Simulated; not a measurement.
Geometry optimisation: input, command and trajectory.

```yaml
crystal:
  lattice:
    - [3.8590051116, 0.0, 0.0]
    - [-1.9295025558, 3.3419964599, 0.0]
    - [0.0, 0.0, 6.2325181248]
  atoms:
    - { symbol: Si, position: [0.3333333333, 0.6666666667, 0.0630332922] }
    - { symbol: Si, position: [0.6666666667, 0.3333333333, 0.5630332922] }
    - { symbol: Si, position: [0.3333333333, 0.6666666667, 0.4369667078] }
    - { symbol: Si, position: [0.6666666667, 0.3333333333, 0.9369667078] }
basis:
  ecutwfc: 420
kpoints:
  mp_grid: { grid: [12, 12, 6] }
hamiltonian:
  xc: lda
scf:
  occupations: { method: gaussian, width: 0.02 }
output:
  forces: true
  stress: true
  eigenvalues: true
relax:
  adjacent_minimum: "off"
  f_tol: 0.008
  max_steps: 40
  cell: { stress_tol: 0.015, fix: [a, b, gamma] }
```

```bash
dft run input.yaml --threads 1 --pin off --max-ram 2560MiB --backend cpu --events-out ev --progress --plain --runs-dir out
```

The calculation used an electronic-structure code, DFT LDA, scalar-relativistic, plane waves, PAW.

Of 7 frames 6 are shown, positions in Å and forces in eV/Å; the SCF threshold varies from step to step. Steps run on the plane waves of an earlier cell, with a Pulay correction in the pressure. The basis is chosen afresh for the last frame, the zero of the energies, and at times for earlier ones too; energy and pressure step there, also at an unchanged geometry.

```xyz
4
Lattice="3.8590 0.0000 0.0000 -1.9295 3.3420 0.0000 0.0000 0.0000 6.2325" Properties=species:S:1:pos:R:3:forces:R:3 pbc="T T T" step=1 free_energy_over_end_meV_per_atom=1.52 pressure_GPa=-1.81
Si    0.0000    2.2280    0.3929    0.0000    0.0000   -0.2677
Si    1.9295    1.1140    3.5091    0.0000    0.0000   -0.2677
Si    0.0000    2.2280    2.7234    0.0000    0.0000    0.2677
Si    1.9295    1.1140    5.8397    0.0000    0.0000    0.2677
4
Lattice="3.8590 0.0000 0.0000 -1.9295 3.3420 0.0000 0.0000 0.0000 6.2453" Properties=species:S:1:pos:R:3:forces:R:3 pbc="T T T" step=2 free_energy_over_end_meV_per_atom=0.17 pressure_GPa=-2.03
Si    0.0000    2.2280    0.3875    0.0000    0.0000   -0.0779
Si    1.9295    1.1140    3.5102    0.0000    0.0000   -0.0779
Si    0.0000    2.2280    2.7351    0.0000    0.0000    0.0779
Si    1.9295    1.1140    5.8578    0.0000    0.0000    0.0779
4
Lattice="3.8590 0.0000 0.0000 -1.9295 3.3420 0.0000 0.0000 0.0000 6.2588" Properties=species:S:1:pos:R:3:forces:R:3 pbc="T T T" step=3 free_energy_over_end_meV_per_atom=0.03 pressure_GPa=-2.23
Si    0.0000    2.2280    0.3865    0.0000    0.0000   -0.0061
Si    1.9295    1.1140    3.5159    0.0000    0.0000   -0.0061
Si    0.0000    2.2280    2.7429    0.0000    0.0000    0.0061
Si    1.9295    1.1140    5.8723    0.0000    0.0000    0.0061
4
Lattice="3.8590 0.0000 0.0000 -1.9295 3.3420 0.0000 0.0000 0.0000 6.2564" Properties=species:S:1:pos:R:3:forces:R:3 pbc="T T T" step=4 free_energy_over_end_meV_per_atom=0.02 pressure_GPa=-2.20
Si    0.0000    2.2280    0.3859    0.0000    0.0000    0.0022
Si    1.9295    1.1140    3.5141    0.0000    0.0000    0.0022
Si    0.0000    2.2280    2.7423    0.0000    0.0000   -0.0022
Si    1.9295    1.1140    5.8705    0.0000    0.0000   -0.0022
4
Lattice="3.8590 0.0000 0.0000 -1.9295 3.3420 0.0000 0.0000 0.0000 6.2564" Properties=species:S:1:pos:R:3:forces:R:3 pbc="T T T" step=5 free_energy_over_end_meV_per_atom=0.00 pressure_GPa=-2.19
Si    0.0000    2.2280    0.3859    0.0000    0.0000    0.0022
Si    1.9295    1.1140    3.5141    0.0000    0.0000    0.0022
Si    0.0000    2.2280    2.7423    0.0000    0.0000   -0.0022
Si    1.9295    1.1140    5.8705    0.0000    0.0000   -0.0022
4
Lattice="3.8590 0.0000 0.0000 -1.9295 3.3420 0.0000 0.0000 0.0000 6.2571" Properties=species:S:1:pos:R:3:forces:R:3 pbc="T T T" step=7 free_energy_over_end_meV_per_atom=0.00 pressure_GPa=-2.20
Si    0.0000    2.2280    0.3861    0.0000    0.0000    0.0000
Si    1.9295    1.1140    3.5147    0.0000    0.0000    0.0000
Si    0.0000    2.2280    2.7425    0.0000    0.0000    0.0000
Si    1.9295    1.1140    5.8710    0.0000    0.0000    0.0000
```

Time: 35 s on 1 thread of Arm Neoverse V1, on a shared host, peak memory 0.35 GiB.